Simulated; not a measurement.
Runs of the program on TiPd3. It takes space group Pm-3m (No. 221, cubic). Conventional cell: a = 3.820 Å, b = 3.820 Å, c = 3.820 Å, α = 90.00°, β = 90.00°, γ = 90.00°. Around Pd (site symmetry 4/mmm) lie 8 Pd at 2.70 Å and 4 Ti at 2.70 Å. Ti (site symmetry m-3m) has 12 Pd at 2.70 Å as nearest neighbours.

| task | level | cutoff (eV) | basis error allowed | pressure (GPa) |
| --- | --- | --- | --- | --- |
| band structure | PBEsol | 258 | 0.002 eV/atom | 8.4 |
| band structure | r2SCAN | 258 | 0.002 eV/atom | 13.0 |
| band structure | LDA | 258 | 0.002 eV/atom | (a) |
| single point | PBEsol | 278 | 0.001 eV/atom | 8.4 |

Alike in all rows: potentials or basis all-electron LAPW, scalar-relativistic; no spin polarisation; cell as given; k mesh 7 × 7 × 7; smearing fermi-dirac 0.05 eV.

Q: Estimate the missing entries.

A: (a) 2.4.

Not every run made on this cell is shown here.

Timing: 4 timed runs behind this (inputs of 4 atoms) took 12 to 15 s of wall time each, on 2 threads of Intel Xeon 6975P-C (Granite Rapids) or Intel Xeon Platinum 8488C (Sapphire Rapids). The hosts were shared with other jobs. The program was a development build.
